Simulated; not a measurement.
A plane-wave DFT run (scalar-relativistic PAW potentials unless the input names others): input and command.

```yaml
crystal:
  lattice:
    - [3.4287004764, 0.0, 0.0]
    - [0.0, 3.4287004764, 0.0]
    - [0.0, 0.0, 28.6361302641]
  atoms:
    - { symbol: Ta, position: [0.5, 0.5, 0.2968278158], spin: 2.0 }
    - { symbol: As, position: [0.0, 0.0, 0.3299828524] }
    - { symbol: Ta, position: [0.0, 0.5, 0.3979436468] }
    - { symbol: As, position: [0.5, 0.0, 0.4310986833] }
    - { symbol: Ta, position: [0.0, 0.0, 0.4986859048] }
    - { symbol: As, position: [0.5, 0.5, 0.5320437524] }
    - { symbol: Ta, position: [0.5, 0.0, 0.5990259744] }
    - { symbol: As, position: [0.0, 0.5, 0.6349197549] }
    - { symbol: F, position: [0.0, 0.5, 0.6963158145] }
basis:
  ecutwfc: 420
kpoints:
  mp_grid: { grid: [8, 8, 1] }
hamiltonian:
  xc: pbesol
scf:
  occupations: { method: gaussian, width: 0.1 }
  max_iter: 60
output:
  forces: true
  eigenvalues: true
efield:
  axis: 3
  dipole_correction: true
  ramp_width: 0.04
```

```bash
dft run input.yaml --threads 2 --pin off --max-ram 5120MiB --backend cpu --events-out ev --progress --plain --runs-dir out
```

**Question.** What is wrong with this input?

**Answer.** The program refuses it, because of a moment without spin polarisation (crystal.atoms[0].spin: not typed → 2.0). Without that key it is accepted.

Abridged log:
```
Error: inconsistent input (magnetization.spin_polarized): false but per-atom `spin:`, `per_species`, `initial_magnetization`, `magnetic_field`, or `spin_locking` is set
```